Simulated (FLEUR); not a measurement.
# TiSe2 (P-3m1) in FLEUR: single point with PBE0

Aim: the single point of TiSe2 with PBE0.

The COD entry that gives the cell may itself be a prediction, so a difference from it is no test against experiment.

All numbers are computed with FLEUR MaX-R8.1 (patched build s14); they aren't measurements. Logs are shortened: lines on timing, memory, paths and dates and some standing lists are left out, and cuts for length are marked.

## (1) The structure

The structure is trigonal, space group P-3m1 (No. 164). The conventional cell has a = 3.536 Å, b = 3.536 Å, c = 6.004 Å, α = 90.00°, β = 90.00°, γ = 120.00°. Around Se (site symmetry 3m) lie 3 Ti at 2.55 Å. Ti (site symmetry -3m) is surrounded by 6 Se at 2.55 Å.

## (2) Single point, PBE0

inp.xml

```xml
<?xml version="1.0" encoding="UTF-8" standalone="no"?>
<fleurInput fleurInputVersion="0.39">
   <comment>
      TiSe2                                                                                               
   </comment>
   <calculationSetup>
      <cutoffs Kmax="4.39" Gmax="13.6" GmaxXC="13.6" numbands="50"/>
      <scfLoop itmax="30" minDistance="0.0001" maxIterBroyd="15" imix="Anderson" alpha="0.05" precondParam="0.0" spinf="2.0"/>
      <coreElectrons ctail="T" frcor="F" kcrel="0" coretail_lmax="0"/>
      <xcFunctional name="pbe0" relativisticCorrections="F"/>
      <magnetism jspins="1"/>
      <prodBasis gcutm="3.0" bands="46" tolerance="0.0001" lexp="16" ewaldlambda="3"/>
      <soc l_soc="F" theta="0.0" phi="0.0" spav="F"/>
      <expertModes spex="0" secvar="F"/>
      <geometryOptimization l_f="F" forcealpha="1.0" forcemix="BFGS" epsdisp="0.00001" epsforce="0.00001"/>
      <ldaU l_linMix="F" mixParam="0.05" spinf="1.0"/>
   </calculationSetup>
   <cell>
      <bzIntegration valenceElectrons="44.0" mode="hist" fermiSmearingEnergy="0.00183747">
         <kPointListSelection listName="default-1"/>
         <!-- k-points included here -->
         <xi:include xmlns:xi="http://www.w3.org/2001/XInclude" href="kpts.xml"> </xi:include>
      </bzIntegration>
      <!-- symmetry operations included here -->
      <xi:include xmlns:xi="http://www.w3.org/2001/XInclude" href="sym.xml"> </xi:include>
      <bulkLattice scale="1.0">
         <bravaisMatrix>
            <row-1>    6.6820715765855994     0.0000000000000000     0.0000000000000000</row-1>
            <row-2>   -3.3410357882927997     5.7868437352635045     0.0000000000000000</row-2>
            <row-3>    0.0000000000000000     0.0000000000000000    11.3459156520983981</row-3>
         </bravaisMatrix>
      </bulkLattice>
   </cell>
   <atomSpecies>
      <species name="Selenium (Se)" element="Se" atomicNumber="34">
         <mtSphere radius="2.23" gridPoints="737" logIncrement="0.017"/>
         <atomicCutoffs lmax="9" lnonsphr="7"/>
         <electronConfig flipSpins="F">
            <coreConfig>(1s1/2) (2s1/2) (2p1/2) (2p3/2) (3s1/2) (3p1/2) (3p3/2)</coreConfig>
            <valenceConfig>(3d3/2) (3d5/2) (4s1/2) (4p1/2) (4p3/2)</valenceConfig>
            <stateOccupation state="(4p1/2)" spinUp="0.666667" spinDown="0.666667"/>
            <stateOccupation state="(4p3/2)" spinUp="1.333333" spinDown="1.333333"/>
         </electronConfig>
         <energyParameters s="4" p="4" d="4" f="4"/>
         <prodBasis lcutm="4" lcutwf="9" select="4 0 4 2"/>
         <lo type="SCLO" l="2" n="3" eDeriv="0"/>
         <lo type="SCLO" l="0" n="4" eDeriv="2"/>
         <lo type="SCLO" l="1" n="4" eDeriv="2"/>
         <lo type="SCLO" l="3" n="4" eDeriv="2"/>
      </species>
      <species name="Titanium (Ti)" element="Ti" atomicNumber="22">
         <mtSphere radius="2.23" gridPoints="737" logIncrement="0.016"/>
         <atomicCutoffs lmax="9" lnonsphr="7"/>
         <electronConfig flipSpins="F">
            <coreConfig>(1s1/2) (2s1/2) (2p1/2) (2p3/2)</coreConfig>
            <valenceConfig>(3s1/2) (3p1/2) (3p3/2) (4s1/2) (3d3/2) (3d5/2)</valenceConfig>
            <stateOccupation state="(3d3/2)" spinUp="0.400000" spinDown="0.400000"/>
            <stateOccupation state="(3d5/2)" spinUp="0.600000" spinDown="0.600000"/>
         </electronConfig>
         <energyParameters s="4" p="4" d="3" f="4"/>
         <prodBasis lcutm="4" lcutwf="9" select="4 0 4 2"/>
         <lo type="SCLO" l="0" n="3" eDeriv="0"/>
         <lo type="SCLO" l="1" n="3" eDeriv="0"/>
         <lo type="SCLO" l="1" n="3" eDeriv="1"/>
         <lo type="SCLO" l="2" n="3" eDeriv="2"/>
         <lo type="SCLO" l="3" n="4" eDeriv="2"/>
      </species>
   </atomSpecies>
   <atomGroups>
      <atomGroup species="Selenium (Se)">
         <relPos label="                   1">-1.000/3.000 1.000/3.000 -.2552000000</relPos>
         <relPos label="                   2">1.000/3.000 -1.000/3.000 .2552000000</relPos>
         <force calculate="T" relaxXYZ="TTT"/>
      </atomGroup>
      <atomGroup species="Titanium (Ti)">
         <relPos label="                   3">.0000000000 .0000000000 .0000000000</relPos>
         <force calculate="T" relaxXYZ="TTT"/>
      </atomGroup>
   </atomGroups>
   <output dos="F" band="F" slice="F">
      <checks vchk="F" cdinf="F"/>
      <bandDOS minEnergy="-.5*Htr" maxEnergy="0.5*Htr" sigma="0.015" storeEVData="T"/>
      <vacuumDOS vacdos="F" integ="F" star="F" nstars="0" locx1="0.0" locy1="0.0" locx2="0.0" locy2="0.0" nstm="0" tworkf="0.0"/>
      <unfoldingBand unfoldBand="F" supercellX="1" supercellY="1" supercellZ="1"/>
      <plotting iplot="0" polar="F">
         <plot TwoD="T" vec1="  1.0  0.0  0.0" vec2="  0.0  1.0  0.0" vec3="  0.0  0.0  1.0" zero="  0.0  0.0  0.0" file="plot"/>
      </plotting>
      <chargeDensitySlicing numkpt="0" minEigenval="0.0" maxEigenval="0.0" nnne="0" pallst="F"/>
      <specialOutput eonly="F"/>
      <magneticCircularDichroism mcd="F" energyLo="-10.0" energyUp="0.0"/>
   </output>
  <!-- We include the file relax.xml here to enable relaxations (see documentation) -->
  <xi:include xmlns:xi="http://www.w3.org/2001/XInclude" href="relax.xml"> <xi:fallback/> </xi:include>
</fleurInput>
```

crystal.txt

```
TiSe2
&input cartesian=F /
3.5360000000  0.0000000000  0.0000000000
-1.7680000000  3.0622658278  0.0000000000
0.0000000000  0.0000000000  6.0040000000
1.8897261246
1.0 1.0 1.0

3
34 0.6666666667  0.3333333333  0.7448000000
34 0.3333333333  0.6666666667  0.2552000000
22 0.0000000000  0.0000000000  0.0000000000

&kpt div1=3 div2=3 div3=2 gamma=T /
```

Potentials or basis: all-electron, FLAPW.

Launch:

```
$ inpgen -f crystal.txt -profile fastHighL; OMP_NUM_THREADS=2 fleur -warn_only
```

Log:

```text
Welcome to FLEUR        (www.flapw.de)
      MaX-Release 8.1          (www.max-centre.eu)
************FLEUR-Warning*****************
Error message: Hybrid calculations should always use HDF5
*****************************************
 bands (prodBasis in inp.xml) is read and not used: the non-local exchange is built in the LAPW basis itself, without a cut in the bands.

 ========== k-point set info ==========
 Selected k-point list: default-1
 k-point list type: mesh
 3 x 3 x 2
 Number of k points: 6

 ------------Calculation Setup---------------------------
 Number of OMP-threads    :            2
 Number of basis functions:          745
 Approximate size of matrices (H+S) per k-point:         0.008 GB
 --------------------------------------------------------
 Iteration:           1  Distance:   7.9689970380158064       hyb distance:  -1.0000000000000000
 Iteration:           2  Distance:   6.9631700356424631       hyb distance:   7.9689970380158064
 Iteration:           3  Distance:   3.6285781579871124       hyb distance:   6.9631700356424631
 Iteration:           4  Distance:   3.0861274635255316       hyb distance:   3.6285781579871124
 Iteration:           5  Distance:   2.3145833875674482       hyb distance:   3.0861274635255316
 Iteration:           6  Distance:  0.61917854259858229       hyb distance:   2.3145833875674482
 Iteration:           7  Distance:  0.50171149634471146       hyb distance:  0.61917854259858229
 Iteration:           8  Distance:  0.19766899284506081       hyb distance:  0.50171149634471146
 Iteration:           9  Distance:  0.10989746394319583       hyb distance:  0.19766899284506081
 Iteration:          10  Distance:   2.9766509237197755E-002  hyb distance:  0.10989746394319583

[... 145 further cycles ...]
 Iteration:           4  Distance:   7.4249447223090741E-005  hyb distance:   8.9075062672124946E-005
 iterHF =    14
 start of coulomb calculation
 coulomb pw-loop nk: (1/6)
 coulomb pw-loop nk: (2/6)
 coulomb pw-loop nk: (3/6)
 coulomb pw-loop nk: (4/6)
 coulomb pw-loop nk: (5/6)
 coulomb pw-loop nk: (6/6)
 kpoint=            1
 calculate new HF matrix
 exchange_valence_hf
 core exchange calculation
 kpoint=            2
 exchange_valence_hf
 core exchange calculation
 kpoint=            3
 exchange_valence_hf
 core exchange calculation
 kpoint=            4
 exchange_valence_hf
 core exchange calculation
 kpoint=            5
 exchange_valence_hf
 core exchange calculation
 kpoint=            6
 exchange_valence_hf
 core exchange calculation
 Reset of history
 Iteration:           0  Distance:   4.3755490546137574E-004  hyb distance:   7.4249447223090741E-005
 Iteration:           1  Distance:   4.1227892913199175E-004  hyb distance:   4.3755490546137574E-004
 Iteration:           2  Distance:   9.9184967028177943E-005  hyb distance:   4.1227892913199175E-004
 Iteration:           3  Distance:   5.5775259766642625E-005  hyb distance:   9.9184967028177943E-005
 iterHF =    15
 start of coulomb calculation
 coulomb pw-loop nk: (1/6)
 coulomb pw-loop nk: (2/6)
 coulomb pw-loop nk: (3/6)
 coulomb pw-loop nk: (4/6)
 coulomb pw-loop nk: (5/6)
 coulomb pw-loop nk: (6/6)
 kpoint=            1
 calculate new HF matrix
 exchange_valence_hf
 core exchange calculation
 kpoint=            2
 exchange_valence_hf
 core exchange calculation
 kpoint=            3
 exchange_valence_hf
 core exchange calculation
 kpoint=            4
 exchange_valence_hf
 core exchange calculation
 kpoint=            5
 exchange_valence_hf
 core exchange calculation
 kpoint=            6
 exchange_valence_hf
 core exchange calculation
 Reset of history
 Iteration:           0  Distance:   1.7560996174667673E-004  hyb distance:   5.5775259766642625E-005
 Iteration:           1  Distance:   1.6354268103688802E-004  hyb distance:   1.7560996174667673E-004
 Iteration:           2  Distance:   8.1356742993199827E-005  hyb distance:   1.6354268103688802E-004
 Iteration:           3  Distance:   3.2324098552343665E-005  hyb distance:   8.1356742993199827E-005
 iterHF =    16
 start of coulomb calculation
 coulomb pw-loop nk: (1/6)
 coulomb pw-loop nk: (2/6)
 coulomb pw-loop nk: (3/6)
 coulomb pw-loop nk: (4/6)
 coulomb pw-loop nk: (5/6)
 coulomb pw-loop nk: (6/6)
 kpoint=            1
 calculate new HF matrix
 exchange_valence_hf
 core exchange calculation
 kpoint=            2
 exchange_valence_hf
 core exchange calculation
 kpoint=            3
 exchange_valence_hf
 core exchange calculation
 kpoint=            4
 exchange_valence_hf
 core exchange calculation
 kpoint=            5
 exchange_valence_hf
 core exchange calculation
 kpoint=            6
 exchange_valence_hf
 core exchange calculation
 Reset of history
 Iteration:           0  Distance:   7.4411708282675934E-005  hyb distance:   3.2324098552343665E-005

 ********************************************************************
 Run finished successfully
 Stop message:
   all done
 ********************************************************************
```

Wall time 26 min (2 threads of AMD EPYC 9R45 (Zen 5), shared host); peak memory 0.42 GiB.

Results:

| Quantity | Value |
| --- | --- |
| Free energy | -155498.1792 eV |
| Band gap on the k mesh | 1.00 eV, indirect (least direct gap 1.37 eV) |
| Valence electrons inside the program's atomic spheres | Se 14.06; Ti 9.82 (radii Se 2.23, Ti 2.23 bohr) |

Levels at points of the mesh, in eV from the valence-band top:
```tsv
k point	band 18	band 19	band 20	band 21	band 22	band 23	band 24	band 25	band 26	band 27
(0.00, 0.00, 0.00)	-3.37	-3.37	-0.27	0.00	0.00	1.37	1.37	1.63	4.22	4.22
(0.00, 0.00, 0.50)	-3.32	-3.32	-3.31	-0.23	-0.23	1.36	1.36	2.27	4.58	4.58
```

Core levels (eV from the Fermi level):
```tsv
atom	levels
1 Se	1s1/2 -12494.2, 2s1/2 -1599.7, 2p1/2 -1434.3, 2p3/2 -1392.6, 3s1/2 -206.8, 3p1/2 -150.3, 3p3/2 -144.4
2 Se	1s1/2 -12494.2, 2s1/2 -1599.7, 2p1/2 -1434.3, 2p3/2 -1392.6, 3s1/2 -206.8, 3p1/2 -150.3, 3p3/2 -144.4
3 Ti	1s1/2 -4864.4, 2s1/2 -533.6, 2p1/2 -444.8, 2p3/2 -439.0
```

Caveat: the k mesh is coarse (spacing up to 0.68 Å⁻¹), so the values aren't converged, least of all with exact exchange; core states are solved in the semilocal potential; an odd mesh through Γ misses points on the zone boundary, where band edges often lie.
